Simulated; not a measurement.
# TaW (Cmmm): single point with PBEsol

Aim: the single point of TaW with PBEsol.

All numbers are computed with an electronic-structure code; they aren't measurements. Logs are shortened: lines on timing, memory, paths and dates and some standing lists are left out, and cuts for length are marked.

## Step 1: The undisturbed crystal

Symmetry: Cmmm, No. 65, orthorhombic system. Conventional cell: a = 3.228 Å, b = 4.614 Å, c = 4.521 Å, α = 90.00°, β = 90.00°, γ = 90.00°. W (site symmetry mmm) is surrounded by 4 Ta at 2.78 Å and 4 W at 2.82 Å. Around Ta (site symmetry mmm) lie 4 W at 2.78 Å and 4 Ta at 2.82 Å.

The cell comes from a database or a generator and needn't be the stable form of this composition.

## Step 2: Single point, PBEsol (strain_z_fixed_volume = 0)

input.yaml reads:

```yaml
crystal:
  lattice:
    - [1.61412879, -2.3070255, 0.0]
    - [1.61412879, 2.3070255, 0.0]
    - [0.0, 0.0, 4.52139841]
  atoms:
    - { symbol: W, position: [0.5, 0.5, 0.5] }
    - { symbol: Ta, position: [0.0, 0.0, 0.0] }
kpoints:
  mp_grid: { grid: [10, 10, 6] }
scf:
  occupations: { method: fermi_dirac, width: 0.05 }
hamiltonian:
  xc: pbesol
  pseudopotentials: { kind: all_electron, lapw: { basis_error: 0.001 } }
output:
  forces: true
  stress: true
  eigenvalues: true
```

Potentials or basis: all-electron LAPW, scalar-relativistic.

Launch:

```console
dft run input.yaml --threads 1 --pin off --max-ram 3072MiB --backend cpu --events-out ev --progress --plain --runs-dir out
```

The log of the run:

```text
Warning: RAYON_NUM_THREADS=1 ignored (pool sized by the plan → 1); use --threads N
LAPW: plane waves up to 8.564 Å⁻¹, error target 1.0e-3 eV per atom; small_component_spin mean_spin; Ta in spheres of 1.395 Å, 43 of its electrons in bands, Dirac shells []; W in spheres of 1.382 Å, 44 of its electrons in bands, Dirac shells [] (how accurate: hamiltonian.pseudopotentials.lapw.basis_error, Limitations)
Engine: dft, x86_64-unknown-linux-gnu
Pseudopotentials: kind: all_electron
Pseudopotential: W, LAPW, valence charge 44, lapw/all_electron/scalar/gaussian/W, Koelling and Harmon's equation, gaussian nucleus
Pseudopotential: Ta, LAPW, valence charge 43, lapw/all_electron/scalar/gaussian/Ta, Koelling and Harmon's equation, gaussian nucleus
Functional definition: PBEsol
  exchange = pbesol_x
  correlation = pbesol_c
Crystal: 2 atoms, lattice volume = 33.674 Å³
Basis set: ecut = 279.46353989953013 eV, 355 PW (Γ), exchange–correlation at level 2
Bands: 53, of which v1, the nominal top of the filled ones, is band 44 counted from 1 (43 counted from 0)
Symmetry: 8 space group operations
Space group: Cmmm (ITA 65), of the structure as read, at distance tolerance 3.2e-5 Å
k-points: 124 of 600
Non-local potential: W, projectors of the file, none
Non-local potential: Ta, projectors of the file, none
Initial density: superposition of atomic densities (chi_scale 0.1, normalization cell, long waves kept (reshape's long-wave potential 0.00 eV rms))
Initial wavefunctions: plane waves of lowest kinetic energy (no species holds an atomic orbital)
Functional: x = pbesol(κ = 0.804, μ = 0.12345679012345678), c = pbesol(β = 0.046)
iter 1 solved again at ethr=3.23e-4 eV; its pass at ethr=1.00e-1 eV (dr2=2.81e-1 eV) is discarded
SCF iter   1: F=—  HF=-863517.874346 eV  |F-HF|=—  |Δ(HF+E_count)|=         —  Δρ=3.20e-2  dr2=2.81e-1  ethr=3.23e-4  ⟨swp⟩=2.9  Hψ=39562  notcnv=0
preconditioner: auto → Kerker (q_TF=auto, 3.196 Å⁻¹)  [metal: Δε(μ)=0.008 eV  Ē_g=27.969 eV  σ=0.050 eV  W_gap=0.04  n_scr=22 (ndim 8)  ℏωp=45.7 eV  f_vac=0.000  D(μ)=1.49/eV (n_scr^D=18)]
SCF iter   2: F=—  HF=-863517.538447 eV  |F-HF|=—  |Δ(HF+E_count)|=   3.36e-1  Δρ=1.62e-2  dr2=7.77e-2  ethr=3.23e-4  ⟨swp⟩=2.0  Hψ=20466  notcnv=0
SCF iter   3: F=—  HF=-863517.502328 eV  |F-HF|=—  |Δ(HF+E_count)|=   3.61e-2  Δρ=1.10e-2  dr2=3.63e-2  ethr=8.93e-5  ⟨swp⟩=2.0  Hψ=19331  notcnv=0
SCF iter   4: F=—  HF=-863517.493289 eV  |F-HF|=—  |Δ(HF+E_count)|=         —  Δρ=5.71e-3  dr2=1.05e-2  ethr=4.17e-5  ⟨swp⟩=2.0  Hψ=18841  notcnv=0
the basis was enlarged: its passes take 611.5 KiB over the memory plan, 1 of 1 planned eigensolver slots
SCF iter   5: F=—  HF=-863517.496249 eV  |F-HF|=—  |Δ(HF+E_count)|=   2.96e-3  Δρ=2.54e-3  dr2=4.39e-3  ethr=1.21e-5  ⟨swp⟩=2.0  Hψ=19297  notcnv=0
SCF iter   6: F=—  HF=-863517.494041 eV  |F-HF|=—  |Δ(HF+E_count)|=   2.21e-3  Δρ=1.36e-3  dr2=6.95e-4  ethr=5.04e-6  ⟨swp⟩=2.0  Hψ=19118  notcnv=0
SCF iter   7: F=—  HF=-863517.494049 eV  |F-HF|=—  |Δ(HF+E_count)|=   7.48e-6  Δρ=5.53e-4  dr2=8.39e-5  ethr=7.99e-7  ⟨swp⟩=2.0  Hψ=19304  notcnv=0
SCF iter   8: F=—  HF=-863517.494006 eV  |F-HF|=—  |Δ(HF+E_count)|=   4.25e-5  Δρ=2.67e-4  dr2=1.51e-5  ethr=9.64e-8  ⟨swp⟩=2.0  Hψ=19304  notcnv=0
iter 9 solved again at ethr=7.72e-10 eV; its pass at ethr=1.74e-8 eV (dr2=6.71e-7 eV) is discarded
SCF iter   9: F=—  HF=-863517.494008 eV  |F-HF|=—  |Δ(HF+E_count)|=   1.13e-6  Δρ=4.61e-5  dr2=6.71e-7  ethr=7.72e-10  ⟨swp⟩=2.0  Hψ=32656  notcnv=0
SCF iter  10: F=—  HF=-863517.494008 eV  |F-HF|=—  |Δ(HF+E_count)|=   2.25e-8  Δρ=1.56e-5  dr2=2.73e-7  ethr=7.72e-10  ⟨swp⟩=2.0  Hψ=19304  notcnv=0
SCF iter  11: F=-863517.494008 eV  HF=-863517.494008 eV  |F-HF|=2.74e-8  |Δ(HF+E_count)|=   3.97e-8  Δρ=5.26e-6  dr2=3.04e-8  ethr=3.14e-10  ⟨swp⟩=2.0  Hψ=19304  notcnv=0
SCF 1 converged in 11 iterations: F = -863517.494008 eV  dr2 = 3.04e-8
SCF converged after 11 iterations
Free energy (F): -863517.494008 eV
Harris-Foulkes:  -863517.494008 eV  (|F-HF|=2.74e-8)
Internal energy: -863517.480057 eV  (E = F + TS)
E sigma→0 (E₀):  -863517.487032 eV
Entropy (-TS):   -0.013951 eV (-6.975 meV/atom)
Fermi energy:    26.481034 eV
--- Per-component energies (eV) ---
  E_band       = -8417.995035
  E_kinetic    = 965446.846387
  E_xc         = -17200.550020
  E_electrostatic = -1811763.776424  (all electrons and nuclei)
  E_smearing   = -0.013951  (= −TS)
  E_closure    = 0.000000  (closes the sum)
  E_atoms      = -863494.621691  (free atoms, spherical and without spin; not in F)
  Σ components = -863517.494008   (vs F -863517.494008, Δ=0.00e0)
  Basis errors (estimates in eV, not in F): energy 2.7e-4 per atom: plane waves 2.3e-4 (1.2e-4 summed), levels above the bands 7.0e-108, relativity 4.7e-8, radial functions 4.0e-5, core shells 2.9e-8; eigenvalues (radial functions only) 2.6e-6; not estimated: angular momenta, meshes, grids; target (lapw.basis_error) 1.0e-3; muffin-tin radii Ta 1.395 Å, W 1.382 Å
--- Forces (eV/Å), atoms counted from 1 ---
  atom   1  W     -0.00000000     0.00000000     0.00000000
  atom   2  Ta     0.00000000     0.00000000     0.00000000
  max |Σ_I F_I| component: 0.00e0 eV/Å
--- Stress (GPa, compression-positive) ---
       -4.649798       0.000000       0.000000
        0.000000      -5.586874       0.000000
        0.000000       0.000000      -4.809207
  P = ⅓ Tr σ = -5.0153 GPa (-50.153 kbar)
--- Band table (eV; the first three rows and the last of 124) ---
  k-point 0: bands = ["-390.4182", "-390.4125", "-390.4014", "-367.3571", "-367.3523", "-367.3515", "-205.7217", "-205.7154", "-205.6916", "-205.6816", "-205.6733", "-189.1447", "-189.1409", "-189.1235", "-189.1194", "-189.1155", "-46.8044", "-40.4357", "-11.1717", "-10.7724", "-10.5972", "-6.9544", "-6.5717", "-6.3822", "-1.0795", "-1.0682", "-1.0627", "-1.0550", "-1.0529", "-1.0443", "-1.0079", "7.7645", "7.7817", "7.7843", "7.8044", "7.8085", "7.8102", "7.8539", "18.0734", "21.5336", "24.2468", "26.3809", "26.5518", "26.8725", "28.2181", "29.2773", "29.5003", "30.4993", "31.2292", "34.1175", "38.3249", "38.6047", "41.2491"]
  k-point 1: bands = ["-390.4182", "-390.4125", "-390.4014", "-367.3571", "-367.3523", "-367.3515", "-205.7217", "-205.7154", "-205.6916", "-205.6816", "-205.6733", "-189.1447", "-189.1409", "-189.1235", "-189.1194", "-189.1155", "-46.8043", "-40.4360", "-11.1519", "-10.7703", "-10.5972", "-6.9882", "-6.5756", "-6.3821", "-1.0796", "-1.0683", "-1.0628", "-1.0550", "-1.0529", "-1.0445", "-1.0082", "7.7644", "7.7815", "7.7841", "7.8038", "7.8081", "7.8103", "7.8535", "18.4023", "21.5492", "24.3626", "26.5305", "26.6736", "26.6988", "27.3519", "29.1957", "29.4637", "30.3555", "31.1167", "33.1645", "38.8300", "39.4068", "41.5582"]
  k-point 2: bands = ["-390.4182", "-390.4125", "-390.4014", "-367.3571", "-367.3523", "-367.3515", "-205.7217", "-205.7154", "-205.6916", "-205.6816", "-205.6733", "-189.1447", "-189.1409", "-189.1235", "-189.1194", "-189.1155", "-46.8041", "-40.4366", "-11.1114", "-10.7661", "-10.5971", "-7.0565", "-6.5834", "-6.3819", "-1.0796", "-1.0686", "-1.0631", "-1.0550", "-1.0528", "-1.0448", "-1.0090", "7.7642", "7.7810", "7.7839", "7.8027", "7.8071", "7.8104", "7.8529", "19.2999", "21.3566", "24.6690", "26.0136", "26.2082", "26.5610", "27.6055", "28.7143", "29.3927", "30.0648", "30.9120", "31.2875", "40.1353", "41.3893", "42.1160"]
  k-point 123: bands = ["-390.4182", "-390.4125", "-390.4014", "-367.3571", "-367.3523", "-367.3515", "-205.7217", "-205.7154", "-205.6916", "-205.6816", "-205.6733", "-189.1447", "-189.1409", "-189.1235", "-189.1194", "-189.1155", "-46.7201", "-40.3126", "-11.4635", "-11.1140", "-10.9376", "-7.5538", "-7.0560", "-6.8684", "-1.0824", "-1.0769", "-1.0698", "-1.0459", "-1.0366", "-1.0362", "-1.0330", "7.7676", "7.7681", "7.7811", "7.8058", "7.8163", "7.8244", "7.8306", "22.7719", "23.2714", "23.8548", "24.2253", "26.6482", "27.2936", "27.5872", "28.3108", "32.2150", "34.1660", "34.4045", "34.5877", "36.3436", "37.9868", "40.5871"]
```

It took 3 min on 1 thread of Intel Xeon at 2.50GHz (Skylake/Cascade Lake), shared host; peak memory 0.7 GiB.

Results:

```yaml
Free_energy: -863517.4940 eV
Pressure: -5.0 GPa
Band_gap_on_the_k_mesh: none (metal or under the smearing width)
```

Spin-orbit coupling is left out, which matters for the levels of Ta, W.
